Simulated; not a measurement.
# HfS2 (P-3m1): further runs, part 2 of 2

The steps go on from the part before.

## 5. Single point, RPBE, 22.23 Å³/atom (volume scaled by 0.96)

input.yaml reads:

```yaml
crystal:
  lattice:
    - [3.5904734989, 0.0, 0.0]
    - [-1.7952367494, 3.1094412616, 0.0]
    - [0.0, 0.0, 5.9737205122]
  atoms:
    - { symbol: Hf, position: [0.0, 0.0, 0.0] }
    - { symbol: S, position: [0.3333333333, 0.6666666667, 0.23604795] }
    - { symbol: S, position: [0.6666666667, 0.3333333333, 0.76395205] }
hamiltonian:
  xc: rpbe
  pseudopotentials: { kind: paw }
kpoints:
  mp_grid: { grid: [8, 8, 5] }
scf:
  occupations: { method: fermi_dirac, width: 0.05 }
output:
  forces: true
  stress: true
  eigenvalues: true
```

Run with:

```console
> dft run input.yaml --threads 2 --pin off --max-ram 5120MiB --backend cpu --events-out ev --progress --plain --runs-dir out
```

Wall time 1.6 s (2 threads of Arm Neoverse V2, shared host); peak memory 0.36 GiB.

The run converged. Its results:

| Property | Result |
| --- | --- |
| Free energy | -17549.4333 eV |
| Pressure | 8.7 GPa |
| Largest force | 0.860 eV/Å |
| Band gap on the k mesh | 1.22 eV, indirect (least direct gap 1.97 eV) |

Caveat: odd divisions of the mesh miss points on the zone boundary, where band edges often lie, so the gap on the mesh can be too wide; spin-orbit coupling is left out, which moves the levels of the heavy elements; this functional lacks dispersion, which binds the layers, so the pressure and a relaxed spacing across them are unreliable; the PAW data sets come from PBE, with cores solved anew for the run's functional, which leaves a small shift of forces and pressure.

## 6. Single point, RPBE, 22.69 Å³/atom (volume scaled by 0.98)

input.yaml: that of step 5 with these lines changed.

```diff
@@ -2,5 +2,5 @@
   lattice:
-    - [3.5904734989, 0.0, 0.0]
-    - [-1.7952367494, 3.1094412616, 0.0]
-    - [0.0, 0.0, 5.9737205122]
+    - [3.6152361676, 0.0, 0.0]
+    - [-1.8076180838, 3.1308863618, 0.0]
+    - [0.0, 0.0, 6.0149198866]
   atoms:
```

Potentials or basis: built-in PAW.

Run with:

```console
> dft run input.yaml --threads 2 --pin off --max-ram 5120MiB --backend cpu --events-out ev --progress --plain --runs-dir out
```

Wall time 1.8 s (2 threads of Arm Neoverse V2, shared host); peak memory 0.36 GiB.

It converged, with:

| Property | Result |
| --- | --- |
| Free energy | -17549.4983 eV |
| Pressure | 6.3 GPa |
| Largest force | 0.583 eV/Å |
| Band gap on the k mesh | 1.25 eV, indirect (least direct gap 1.98 eV) |

Caveat: odd divisions of the mesh miss points on the zone boundary, where band edges often lie, so the gap on the mesh can be too wide; spin-orbit coupling is left out, which moves the levels of the heavy elements; this functional lacks dispersion, which binds the layers, so the pressure and a relaxed spacing across them are unreliable; the PAW data sets come from PBE, with cores solved anew for the run's functional, which leaves a small shift of forces and pressure.

## 7. Single point, RPBE, 23.16 Å³/atom

input.yaml: that of step 6 with these lines changed.

```diff
@@ -2,5 +2,5 @@
   lattice:
-    - [3.6152361676, 0.0, 0.0]
-    - [-1.8076180838, 3.1308863618, 0.0]
-    - [0.0, 0.0, 6.0149198866]
+    - [3.63966418, 0.0, 0.0]
+    - [-1.81983209, 3.1520416411, 0.0]
+    - [0.0, 0.0, 6.05556247]
   atoms:
```

Run with:

```console
> dft run input.yaml --threads 2 --pin off --max-ram 5120MiB --backend cpu --events-out ev --progress --plain --runs-dir out
```

It took 2.2 s on 2 threads of Arm Neoverse V2, shared host; peak memory 0.37 GiB.

It converged, with:

```
Free energy            : -17549.5439 eV
Pressure               : 4.2 GPa
Largest force          : 0.325 eV/Å
Band gap on the k mesh : 1.27 eV, indirect (least direct gap 1.99 eV)
```

Caveat: odd divisions of the mesh miss points on the zone boundary, where band edges often lie, so the gap on the mesh can be too wide; spin-orbit coupling is left out, which moves the levels of the heavy elements; this functional lacks dispersion, which binds the layers, so the pressure and a relaxed spacing across them are unreliable; the PAW data sets come from PBE, with cores solved anew for the run's functional, which leaves a small shift of forces and pressure.

## 8. Single point, RPBE, 23.62 Å³/atom (volume scaled by 1.02)

input.yaml: that of step 7 with these lines changed.

```diff
@@ -2,5 +2,5 @@
   lattice:
-    - [3.63966418, 0.0, 0.0]
-    - [-1.81983209, 3.1520416411, 0.0]
-    - [0.0, 0.0, 6.05556247]
+    - [3.6637686188, 0.0, 0.0]
+    - [-1.8318843094, 3.1729166974, 0.0]
+    - [0.0, 0.0, 6.0956667015]
   atoms:
```

Run with:

```console
> dft run input.yaml --threads 2 --pin off --max-ram 5120MiB --backend cpu --events-out ev --progress --plain --runs-dir out
```

Run time: 1.8 s. Hardware: 2 threads of Arm Neoverse V2, shared host; peak memory 0.36 GiB.

The run converged. Its results:

```
Free energy            : -17549.5719 eV
Pressure               : 2.3 GPa
Largest force          : 0.086 eV/Å
Band gap on the k mesh : 1.30 eV, indirect (least direct gap 2.00 eV)
```

Caveat: odd divisions of the mesh miss points on the zone boundary, where band edges often lie, so the gap on the mesh can be too wide; spin-orbit coupling is left out, which moves the levels of the heavy elements; this functional lacks dispersion, which binds the layers, so the pressure and a relaxed spacing across them are unreliable; the PAW data sets come from PBE, with cores solved anew for the run's functional, which leaves a small shift of forces and pressure.

## 9. Single point, RPBE, 24.08 Å³/atom (volume scaled by 1.04)

input.yaml: that of step 8 with these lines changed.

```diff
@@ -2,5 +2,5 @@
   lattice:
-    - [3.6637686188, 0.0, 0.0]
-    - [-1.8318843094, 3.1729166974, 0.0]
-    - [0.0, 0.0, 6.0956667015]
+    - [3.6875599907, 0.0, 0.0]
+    - [-1.8437799954, 3.1935206299, 0.0]
+    - [0.0, 0.0, 6.1352500619]
   atoms:
```

Potentials or basis: built-in PAW.

Run with:

```console
> dft run input.yaml --threads 2 --pin off --max-ram 5120MiB --backend cpu --events-out ev --progress --plain --runs-dir out
```

Wall time 1.8 s (2 threads of Arm Neoverse V2, shared host); peak memory 0.36 GiB.

The run converged. Its results:

```yaml
Free_energy: -17549.5838 eV
Pressure: 0.5 GPa
Largest_force: 0.138 eV/Å
Band_gap_on_the_k_mesh: 1.31 eV, indirect (least direct gap 2.01 eV)
```

Caveat: odd divisions of the mesh miss points on the zone boundary, where band edges often lie, so the gap on the mesh can be too wide; spin-orbit coupling is left out, which moves the levels of the heavy elements; this functional lacks dispersion, which binds the layers, so the pressure and a relaxed spacing across them are unreliable; the PAW data sets come from PBE, with cores solved anew for the run's functional, which leaves a small shift of forces and pressure.

## 10. Single point, RPBE, 24.55 Å³/atom (volume scaled by 1.06)

input.yaml: that of step 9 with these lines changed.

```diff
@@ -2,5 +2,5 @@
   lattice:
-    - [3.6875599907, 0.0, 0.0]
-    - [-1.8437799954, 3.1935206299, 0.0]
-    - [0.0, 0.0, 6.1352500619]
+    - [3.7110482672, 0.0, 0.0]
+    - [-1.8555241336, 3.2138620741, 0.0]
+    - [0.0, 0.0, 6.1743291414]
   atoms:
```

Run with:

```console
> dft run input.yaml --threads 2 --pin off --max-ram 5120MiB --backend cpu --events-out ev --progress --plain --runs-dir out
```

Run time: 2 s. Hardware: 2 threads of Arm Neoverse V2, shared host; peak memory 0.37 GiB.

Results (log left out):

```
Free energy            : -17549.5812 eV
Pressure               : -1.1 GPa
Largest force          : 0.346 eV/Å
Band gap on the k mesh : 1.33 eV, indirect (least direct gap 2.01 eV)
```

Caveat: odd divisions of the mesh miss points on the zone boundary, where band edges often lie, so the gap on the mesh can be too wide; spin-orbit coupling is left out, which moves the levels of the heavy elements; this functional lacks dispersion, which binds the layers, so the pressure and a relaxed spacing across them are unreliable; the PAW data sets come from PBE, with cores solved anew for the run's functional, which leaves a small shift of forces and pressure.

## 11. Equation of state, RPBE

No new run: the results of the series are fitted here.

What came out:

```yaml
Equilibrium_volume: 24.23 Å³/atom
Bulk_modulus_at_fixed_shape_and_positions: 85 GPa
Pressure_derivative_of_the_bulk_modulus: 4.0
```

Energy against volume, from the lowest point:
```csv
volume (Å³/atom),energy (meV/atom)
21.768,78.94
22.231,50.16
22.694,28.49
23.157,13.30
23.620,3.98
24.084,0.00
24.547,0.86
```

Caveat: the potentials were made for another functional, which shifts forces and pressure; the cell was scaled at fixed shape and fractional positions, which overstates the stiffness of a crystal with free parameters, most of all of layers and chains; this functional lacks dispersion, which binds the layers, so the pressure and a relaxed spacing across them are unreliable. Spin-orbit coupling is left out, which matters for the levels of Hf.

## 12. Summary

| task | level | U | points for each segment of the path | hubbard projectors | double counting | gap on the mesh (eV) | pressure (GPa) | largest force (eV/Å) |
| --- | --- | --- | --- | --- | --- | --- | --- | --- |
| band structure | LDA+U | Hf d U = 3 eV | 14 | ortho-atomic (the default) | fll (the default) | 1.47 | -1.0 | 0.02 |
| band structure | PBEsol | - | 14 | - | - | 1.11 | -1.5 | 0.01 |
| equation of state | RPBE | - | - | - | - | - | - | - |

Alike in all rows: potentials or basis built-in PAW; no spin polarisation; cell as given; k mesh 8 × 8 × 5; cutoff (eV) 420; smearing fermi-dirac 0.05 eV.

Caveats: spin-orbit coupling is left out, which moves the levels of the heavy elements (some runs); the PAW data sets come from PBE, with cores solved anew for the run's functional, which leaves a small shift of forces and pressure (some runs); this functional lacks dispersion, which binds the layers, so the pressure and a relaxed spacing across them are unreliable (some runs); the potentials were made for another functional, which shifts forces and pressure (some runs); the cell was scaled at fixed shape and fractional positions, which overstates the stiffness of a crystal with free parameters, most of all of layers and chains (some runs).

Total energies depend on the potentials used, so only differences within one code and one set of settings carry meaning.

## 13. Comparison with measurements

Step 2. Measured gap of HfS2: 1.96 eV (indirect; quoted in “Stress-Tuned Optical Transitions in Layered 1T-MX2 (M= Hf, Zr, Sn; X= S, Se) Crystals”, 2022, arxiv:2210.12074). This calculation gives 1.45 eV (-0.51 eV). Spin-orbit coupling on Hf is left out. The value is that of LDA+U, without temperature or zero-point motion. The cell is a database's relaxed one, not the measured one, which moves gaps too.

Step 3. A measured gap of HfS2 is 1.96 eV (indirect; quoted in “Stress-Tuned Optical Transitions in Layered 1T-MX2 (M= Hf, Zr, Sn; X= S, Se) Crystals”, 2022, arxiv:2210.12074); the calculated 1.09 eV misses it by -0.87 eV. Spin-orbit coupling on Hf is left out. The value is that of PBEsol, without temperature or zero-point motion. Semilocal functionals fall short of measured gaps as a rule. The cell is a database's relaxed one, not the measured one, which moves gaps too.
